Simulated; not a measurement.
## AlPd: do energies and stresses tell the same story?

The calculation used DFT PBE, scalar-relativistic, plane waves, PAW.

Settings: cutoff 420 eV, Γ-centred mesh 14×14×14 on the computed 2-atom cell, Gaussian smearing of 0.10 eV; no spin polarisation.

Relaxed cell: Pm-3m, a = 3.077 Å, b = 3.077 Å, c = 3.077 Å, α = 90.00°, β = 90.00°, γ = 90.00°, 2 atoms in the primitive cell. Whether it is the stable form of this composition wasn't checked.

Energies at zero smearing and pressures from the stress tensor, at volumes with shape and atoms relaxed:
```json
{"V (Å³/atom)": "12.813", "E − E(first) (meV/atom)": "0.00", "P (GPa)": "26.55"}
{"V (Å³/atom)": "13.250", "E − E(first) (meV/atom)": "-60.54", "P (GPa)": "18.11"}
{"V (Å³/atom)": "13.687", "E − E(first) (meV/atom)": "-99.96", "P (GPa)": "11.00"}
{"V (Å³/atom)": "14.123", "E − E(first) (meV/atom)": "-121.57", "P (GPa)": "5.01"}
{"V (Å³/atom)": "14.560", "E − E(first) (meV/atom)": "-128.16", "P (GPa)": "-0.04"}
{"V (Å³/atom)": "14.997", "E − E(first) (meV/atom)": "-122.09", "P (GPa)": "-4.29"}
{"V (Å³/atom)": "15.434", "E − E(first) (meV/atom)": "-105.36", "P (GPa)": "-7.87"}
{"V (Å³/atom)": "16.016", "E − E(first) (meV/atom)": "-69.39", "P (GPa)": "-11.75"}
```

Check P = −dE/dV between neighbouring volumes, and get the bulk modulus from the pressures alone.

With 1 eV/Å³ = 160.2 GPa:
```json
{"middle V (Å³/atom)": "13.031", "−ΔE/ΔV (GPa)": "22.205", "mean P (GPa)": "22.328"}
{"middle V (Å³/atom)": "13.468", "−ΔE/ΔV (GPa)": "14.458", "mean P (GPa)": "14.552"}
{"middle V (Å³/atom)": "13.905", "−ΔE/ΔV (GPa)": "7.927", "mean P (GPa)": "8.002"}
{"middle V (Å³/atom)": "14.342", "−ΔE/ΔV (GPa)": "2.418", "mean P (GPa)": "2.483"}
{"middle V (Å³/atom)": "14.779", "−ΔE/ΔV (GPa)": "-2.225", "mean P (GPa)": "-2.167"}
{"middle V (Å³/atom)": "15.215", "−ΔE/ΔV (GPa)": "-6.135", "mean P (GPa)": "-6.080"}
{"middle V (Å³/atom)": "15.725", "−ΔE/ΔV (GPa)": "-9.896", "mean P (GPa)": "-9.809"}
```

The two differ by 0.12 GPa at most. The mean of two end pressures misses the average over a step by about ΔV² P″/12, up to 0.12 GPa here; with that taken off 0.01 GPa remains. Around V = 14.560 Å³/atom, the two neighbours give B = −V ΔP/ΔV = 14.560 × 9.30 / 0.874 = 155.0 GPa, against B0 = 154.3 GPa from the Birch–Murnaghan fit of the energies.

Wall-clock times with 2 atoms in the input, where recorded: PBE single point (8 runs), 1.7 to 19 s each; PBE cell relaxation, 10 s. They ran on one thread of Arm Neoverse V2. Launch command: `dft run input.yaml --threads 1 --pin off --max-ram 2560MiB --backend cpu --events-out ev --progress --plain --runs-dir out`. The times give a sense of scale, and aren't a controlled comparison. The hosts were shared, so the times are rough. The program was a development build.
